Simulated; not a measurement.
What does this script print? It uses the Python package of the program (0.2.0).

The script, `fdcheck.py`:
```python
'''Forces and pressure of InP against finite differences of the energy, atoms off their sites.'''

import dft as az
import numpy as np

CUTOFF_EV = 540
KGRID = (4, 4, 4)
SCF_TOL = 1e-09

VECTORS = np.array([
    [0.05991, 2.92909, 2.89906],
    [2.91819, -0.01881, 2.97778],
    [2.80756, 2.89718, 0.09182],
])
SITES = [
    ('In', [0.98601, 0.00065, 0.00743]),
    ('P', [0.26523, 0.25523, 0.22647]),
]


def crystal_on(cell):
    crystal = az.Crystal(lattice=az.Lattice.of(cell))
    for symbol, position in SITES:
        crystal = crystal.atom(symbol, position)
    return crystal


def main() -> None:
    def solve(crystal):
        return (
            crystal.calculation()
            .occupations(az.OccupationsMethod.FIXED)
            .basis(CUTOFF_EV, xc_grid=2)
            .kpoints(*KGRID)
            .scf(tolerance=SCF_TOL)
            .forces()
            .stress()
            .run(threads=1)
        ).report


    centre = solve(crystal_on(VECTORS))
    start = crystal_on(VECTORS)
    # move one atom both ways along a Cartesian axis
    print(f'force on atom 0 along y: analytic {centre["forces_ev_ang"][0][1]:.4f} eV/A')
    for h in (0.005, 0.02):
        shift = np.eye(3)[1] * h @ np.linalg.inv(VECTORS)
        plus, minus = (solve(start.move(0, to=np.array(SITES[0][1]) + sign * shift))['lagrangian_ev'] for sign in (1, -1))
        print(f'  step {h} A: numerical {-(plus - minus) / (2 * h):.4f} eV/A')
    # P = -dF/dV; the difference feels the change of the plane-wave count with the cell
    volume = abs(np.linalg.det(VECTORS))
    larger, smaller = (solve(crystal_on(VECTORS * (1 + sign * 0.005) ** (1 / 3)))['lagrangian_ev'] for sign in (1, -1))
    numerical = -(larger - smaller) / (0.01 * volume) * 160.21766
    print(f'pressure: analytic {np.trace(centre["stress_gpa"]) / 3:.3f}, numerical {numerical:.3f} GPa')


if __name__ == '__main__':
    main()
```

```console
$ python fdcheck.py
DeckWarning: output.stress: scf.convergence.dr2_threshold = 1e-9 eV is looser than the 2e-10 eV advised for a printed stress (1e-10 eV for each atom of the cell: 2). What an SCF threshold leaves in a [...]
force on atom 0 along y: analytic 0.7787 eV/A
  step 0.005 A: numerical 0.7787 eV/A
  step 0.02 A: numerical 0.7788 eV/A
pressure: analytic 8.315, numerical 8.317 GPa
```
(Warnings from the package without file and line, shortened.)

The k-point mesh is coarse, and energy and stress weren't tested for convergence. Of the deposited cell: the entry's cell lengths or inner coordinates differ somewhat from later room-temperature determinations. Pressure is positive in compression. No functional is typed, so the default, PBE, holds. The cell is a database structure, distorted on purpose. The central difference errs as the square of the step, so the shorter step is the fairer test; what remains comes from the finite grid and the SCF threshold. Wall time of the script: 26 s on 1 thread of Arm Neoverse V2, with other jobs on the host, peak memory 0.41 GiB.
